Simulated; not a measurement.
Runs of the program on Ti2O. It takes space group P-3m1 (No. 164, trigonal). Conventional cell: a = 2.919 Å, b = 2.919 Å, c = 4.713 Å, α = 90.00°, β = 90.00°, γ = 120.00°. Ti (site symmetry 3m) is surrounded by 3 O at 2.14 Å. O (site symmetry -3m) is surrounded by 6 Ti at 2.14 Å.

```csv
share of exact exchange,gap on the mesh (eV),pressure (GPa),largest force (eV/Å)
0.3,none,4.9,0.80
0.05,none,10.8,1.04
0.5,none,0.6,(b)
0.2,none,7.2,0.90
0.4,none,2.7,0.69
0.1,none,9.6,1.00
0.15,none,8.4,0.95
0.25,none,(a),0.85
```

Alike in all rows: task single point; level HSE06 form with a typed share of exact exchange; potentials or basis built-in PAW; no spin polarisation; cell as given; k mesh 5 × 5 × 3; cutoff (eV) 420; smearing fermi-dirac 0.05 eV; the mesh is coarse, so values aren't converged.

Problem. Estimate the missing entries.

Solution. (a) 6.0; (b) 0.58.

Caveats: all runs use coarse meshes; the PAW data sets come from PBE, with cores solved anew for the run's functional, which leaves a small shift of forces and pressure; the thresholds are loose for stress; forces of over 1 eV/Å show positions far from the minimum, so gaps and moduli don't describe the material at rest (some runs).

A gap of «none» marks a metal or a gap under the smearing width.

Cost: 8 timed runs behind this (inputs of 3 atoms) took 8.7 to 13 s of wall time each (median 12 s), on 2 threads of Arm Neoverse V1 or Intel Xeon Platinum 8559C (Emerald Rapids). Launch command: `dft run input.yaml --threads 2 --pin off --max-ram 5632MiB --backend cpu --events-out ev --progress --plain --runs-dir out`. The hosts were shared with other jobs. The program was a development build.
